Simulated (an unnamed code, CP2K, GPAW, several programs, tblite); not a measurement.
Many methods on one cell: Ta2O5 (Pmmm)

Ta2O5 (started from an entry of an open crystallographic database), relaxed with r2SCAN in the unnamed code, was computed with several methods. The symmetry is Pmmm (No. 47, orthorhombic); a = 3.666 Å, b = 3.857 Å, c = 6.457 Å in the conventional setting, 13.04 Å³ an atom. Around Ta lie 6 O at 1.93–2.17 Å; around Ta lie 6 O at 1.83–2.07 Å; around O lie 3 Ta at 2.07–2.17 Å; around O lie 2 Ta at 1.93 Å; around O lie 2 Ta at 1.83 Å. The values are computed, spin-unpolarised, and not measurements.

```cif
data_structure
_symmetry_space_group_name_H-M 'Pmmm'
_symmetry_Int_Tables_number 47
_cell_length_a 3.6656
_cell_length_b 3.8574
_cell_length_c 6.4566
_cell_angle_alpha 90.000
_cell_angle_beta 90.000
_cell_angle_gamma 90.000
_cell_volume 91.29
loop_
_atom_site_label
_atom_site_type_symbol
_atom_site_symmetry_multiplicity
_atom_site_Wyckoff_symbol
_atom_site_fract_x
_atom_site_fract_y
_atom_site_fract_z
_atom_site_occupancy
Ta1 Ta 1 d 0.50000 0.00000 0.50000 1
Ta2 Ta 1 a 0.00000 0.00000 0.00000 1
O1 O 2 q 0.00000 0.00000 0.32034 1
O2 O 1 h 0.50000 0.50000 0.50000 1
O3 O 1 b 0.50000 0.00000 0.00000 1
O4 O 1 e 0.00000 0.50000 0.00000 1
```

Gaps and times are for a single point on this cell; volume and bulk modulus come from each method's own relaxation or energy curve at fixed shape, which is too stiff where a cell has free coordinates or axes. Times are rough, from shared hosts (Arm Neoverse V2), and each method has its own mesh and cell size. A dagger marks a closed or tiny gap in a crystal that DFT finds insulating: a failure of the method or a wrong SCF state. A double dagger marks a value from a curve with shape and coordinates held. GFN1-xTB (tblite) treats a cluster of cells at its zone centre, which samples few k points: where these miss a band edge, the gap comes out too large for that reason alone. Gaps from k meshes are read at a limited set of points (mesh, symmetry points, PBE's band edges), so each method's own least gap may be somewhat smaller. xTB and the PM methods were fitted mostly to molecules, and can miss a solid's gap by electronvolts. Minimal bases can be far off for gaps. GLLB-SC's gap includes the derivative discontinuity. d marks a direct gap, i an indirect one (no mark: not told apart), a dash a value that wasn't computed or didn't pass its checks.

| method | kind | gap (eV) | own volume (Å³/atom) | bulk modulus (GPa) | atoms computed | processor time |
| --- | --- | --- | --- | --- | --- | --- |
| light PBE (260 eV, its own mesh) | light plane-wave | 0.37 i | – | – | 7 | 2.5 s |
| GFN1-xTB (tblite) | tight binding | 0.18† | 12.88‡ | 82‡ | 126 | – |
| PBE | semilocal | 0.36 i | 13.37 | 227‡ | 7 | 14 s |
| PBE/SZV (CP2K) | small basis | overlap 0.27† | 13.51‡ | 219‡ | 7 | – |
| r2SCAN | semilocal | 0.64 i | 13.04 | 250‡ | 7 | 30 s |
| PBE/DZVP (CP2K) | small basis | 0.22 i | 13.09‡ | 231‡ | 7 | – |
| GLLB-SC (GPAW) | model potential | 2.07 | – | – | 7 | – |

Against r2SCAN (0.64 eV) and with closed or daggered gaps left aside, the nearest gap at the points sampled is that of light PBE (260 eV, its own mesh) (-0.27 eV) and the farthest that of GLLB-SC (GPAW) (+1.43 eV). r2SCAN is only a yardstick of convenience: semilocal gaps usually lie below measured ones, which GLLB-SC and hybrids aim to mend.

Volumes against r2SCAN's: PBE +2.5 %.

Runs without a result: GFN2-xTB (tblite) (single point), PM7 (MOPAC) (single point).

No spin-orbit coupling is included; it can move band edges with weight on the heavy atoms by tenths of an eV.
